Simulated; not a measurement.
Space group I4/mmm (No. 139). a = 3.014 Å, b = 3.014 Å, c = 10.082 Å, α = 90.00°, β = 90.00°, γ = 90.00°
| atom | site | symmetry | x | y | z |
| --- | --- | --- | --- | --- | --- |
| Li | 4e | 4mm | 0.5000 | 0.5000 | 0.1491 |
| H | 4e | 4mm | 0.5000 | 0.5000 | 0.3342 |
| Pd | 2a | 4/mmm | 0.0000 | 0.0000 | 0.0000 |

Equation of state of this Li2H2Pd structure (not necessarily the ground state), with shape and atoms relaxed at each volume where symmetry leaves them free. It has no gap at any of these volumes. Method: DFT PBE+D3(BJ), scalar-relativistic, plane waves, PAW.

Plane waves to 420 eV, a k mesh through Γ of 16×16×16 on the computed 5-atom cell and Gaussian smearing (0.10 eV); no spin polarisation.

```json
{"V (Å³/atom)": "8.060", "E − E(largest V) (meV/atom)": "15.24", "P (GPa)": "9.31"}
{"V (Å³/atom)": "8.335", "E − E(largest V) (meV/atom)": "1.82", "P (GPa)": "6.38"}
{"V (Å³/atom)": "8.610", "E − E(largest V) (meV/atom)": "-6.95", "P (GPa)": "3.90"}
{"V (Å³/atom)": "8.885", "E − E(largest V) (meV/atom)": "-11.79", "P (GPa)": "1.79"}
{"V (Å³/atom)": "9.159", "E − E(largest V) (meV/atom)": "-13.28", "P (GPa)": "-0.02"}
{"V (Å³/atom)": "9.434", "E − E(largest V) (meV/atom)": "-11.92", "P (GPa)": "-1.53"}
{"V (Å³/atom)": "9.709", "E − E(largest V) (meV/atom)": "-8.15", "P (GPa)": "-2.82"}
{"V (Å³/atom)": "10.075", "E − E(largest V) (meV/atom)": "0.00", "P (GPa)": "-4.25"}
```

Problem. Fit a third-order Birch–Murnaghan equation to E(V).

Solution. V0 = 9.16 Å³/atom, B0 = 55 GPa, B0' = 4.4.

Cost: 8 runs of about 8.9 core-minutes in all, on Intel Xeon Platinum 8259CL (Skylake/Cascade Lake) (shared hosts).